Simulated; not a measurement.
HfRu: strain energy, fitted

HfRu, Pm-3m, a = 3.248 Å. The structure is a COD entry; whether it is the stable form wasn't checked. The program: PBE, PAW, 420 eV, Γ-centred 14×14×14 mesh on 2 atoms, Gaussian smearing 0.10 eV; no spin polarisation. Series: shear of c along a, cell held, atoms fixed by symmetry; x is the strain in per cent (engineering shear). y is the free energy over the unstrained cell, V0 = 17.135 Å³/atom. Symmetry makes y even in x.

| x (%) | y (meV/atom) |
| --- | --- |
| 0.0 | 0.00 |
| 1.0 | 0.43 |
| 2.0 | 1.72 |
| 3.0 | 3.87 |
| 4.0 | ? |
| 6.0 | 15.46 |

Question: Fit y = c2 x² + c4 x⁴ to the other rows, turn c2 into a modulus, and predict the missing energy.

Answer: Least squares on the rows shown. y = 0.43016 x² − 1.9806×10⁻⁵ x⁴. In eV per unit strain² c2 is 4.302; this is the shear stiffness (E = ½ C V0 γ²): 2 × 4.302 × 160.2 / (17.135) = 80 GPa. At x = 4.0 the fit asked for gives 6.88 meV/atom. The run gave 6.87 meV/atom, so the fit is 0.01 meV/atom too high, a small miss on the scale of the series.

Spin–orbit coupling is left out, which can shift energies with elements as heavy as these.

Run times: 6 of the runs behind this (PBE single point; inputs of 2 atoms) took 3.4 to 32 s of wall time each (median 24 s), on one thread (processor not recorded). Launch command of the longest: `dft run input.yaml --threads 1 --pin off --max-ram 1331MiB --backend cpu --events-out ev --progress --plain --runs-dir out`. The program was a development build.
